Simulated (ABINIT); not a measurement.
Crystal: SiS2.

```
S Si
1.0
    -2.78200    4.77250    2.77600
     2.78200   -4.77250    2.77600
     2.78200    4.77250   -2.77600
S Si
4 2
Direct
  0.38180 0.70880 0.09060
  0.61820 0.29120 0.90940
  0.88180 0.79120 0.67300
  0.11820 0.20880 0.32700
  0.25000 0.25000 0.00000
  0.75000 0.75000 0.00000
```

| Item | Value |
| --- | --- |
| Program | ABINIT 10.8.3 (patched build) |
| Task | relaxation of cell and atoms |
| Functional | LDA |
| Potentials or basis | JTH PAW LDA v2.0 |
| Cutoff | 544 eV |
| k mesh | 4 × 4 × 4 |
| Occupations | fermi-dirac, width 0.05 eV |
| Spin | no spin polarisation |

At the start: pressure -0.9 GPa; volume 24.57 Å³/atom.

**Question.** Where does the relaxation end?

**Answer.** Over 8 steps the energy falls by 5.3 meV/atom and the volume is 22.72 Å³/atom (-7.5 %); space group Ibam (No. 72, to 0.05 Å).

The path:
| step | energy change (eV) | largest force (eV/Å) | pressure (GPa) | volume (Å³) |
| --- | --- | --- | --- | --- |
| 1 | 0.0000 | 0.0200 | -0.94 | 147.43 |
| 2 | -0.0025 | 0.0381 | -0.73 | 147.00 |
| 3 | -0.0127 | 0.0926 | -0.08 | 144.27 |
| 4 | -0.0171 | 0.0378 | -0.27 | 142.31 |
| 5 | -0.0196 | 0.0382 | -0.19 | 141.20 |
| 6 | -0.0298 | 0.0421 | 0.15 | 134.92 |
| 7 | -0.0317 | 0.0362 | 0.16 | 136.44 |
| 8 | -0.0320 | 0.0149 | -0.03 | 136.35 |

Final structure:
```cif
data_structure
_symmetry_space_group_name_H-M 'P 1'
_symmetry_Int_Tables_number 1
_cell_length_a 5.9713
_cell_length_b 5.9713
_cell_length_c 5.9713
_cell_angle_alpha 125.613
_cell_angle_beta 80.873
_cell_angle_gamma 125.191
_cell_volume 136.35
loop_
_atom_site_label
_atom_site_type_symbol
_atom_site_fract_x
_atom_site_fract_y
_atom_site_fract_z
_atom_site_occupancy
S1 S 0.37707 0.71616 0.09323 1
S2 S 0.62293 0.28384 0.90677 1
S3 S 0.87707 0.78384 0.66092 1
S4 S 0.12293 0.21616 0.33908 1
Si1 Si 0.25000 0.25000 0.00000 1
Si2 Si 0.75000 0.75000 0.00000 1
```

Run time: the LDA cell relaxation behind this (6 atoms in its input) took 11 min (wall time) on one thread of Arm Neoverse V1. Command: `abinit run.abi > log 2>&1`. The host was shared with other jobs, which can slow a run.
